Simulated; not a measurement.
Te₂Ru: levels and charges under dearer methods

A database entry relaxed whole under r2SCAN at zero pressure (Pnnm, No. 58):

```xyz
6
Lattice="5.3343 0.0000 0.0000 0.0000 6.4413 0.0000 0.0000 0.0000 4.0388" Properties=species:S:1:pos:R:3 pbc="T T T"
Te    1.1718    2.3646    0.0000
Te    4.1624    4.0767    0.0000
Te    3.8390    0.8561    2.0194
Te    1.4953    5.5852    2.0194
Ru    0.0000    0.0000    0.0000
Ru    2.6671    3.2207    2.0194
```

Its volume is 23.13 Å³ an atom, +2.1 % against the entry's 22.66, a cell as deposited in COD (1985).

Single points on this cell with plane-wave PAW DFT (r2SCAN 500 eV, hybrids 420 eV; fermi-dirac occupations of width 0.020 eV; no moments): r2SCAN on a 6×6×8 Γ-centred mesh; r2SCAN with spin-orbit coupling on a 4×4×6 Γ-centred mesh; HSE06 on a 4×4×6 Γ-centred mesh; PBE0 on a 4×4×6 Γ-centred mesh.

Task: How do gap, pressure and charges move from level to level?

Result: The runs give:

```csv
level,"gap (eV), or kind",pressure (GPa),Bader charge of Te (e),Bader charge of Ru (e)
r2SCAN,0.52,0.0,+0.03,-0.05
r2SCAN with spin-orbit coupling,0.45,0.2,+0.03,-0.05
HSE06,its mesh misses the band edges,-2.6,+0.04,-0.08
PBE0,its mesh misses the band edges,-2.6,+0.04,-0.08
```

Under r2SCAN the gap is 0.52 eV, over mesh and band path. Spin-orbit coupling moves the r2SCAN gap by -0.07 eV.

Caveats: the relaxation kept the start's symmetry; hybrid pressures are good to a few tenths of a GPa; pressure is positive in compression.

Cost: 5 timed runs behind this (inputs of 6 atoms) took 52 s to 8.9 min of wall time each (median 2.9 min), on 2 threads of Intel Xeon 6975P-C (Granite Rapids). Launch command: `dft run input.yaml --threads 2 --pin off --max-ram 5632MiB --backend cpu --events-out ev --progress --plain --runs-dir out`. The hosts were shared, so the times are rough. The program was a development build.
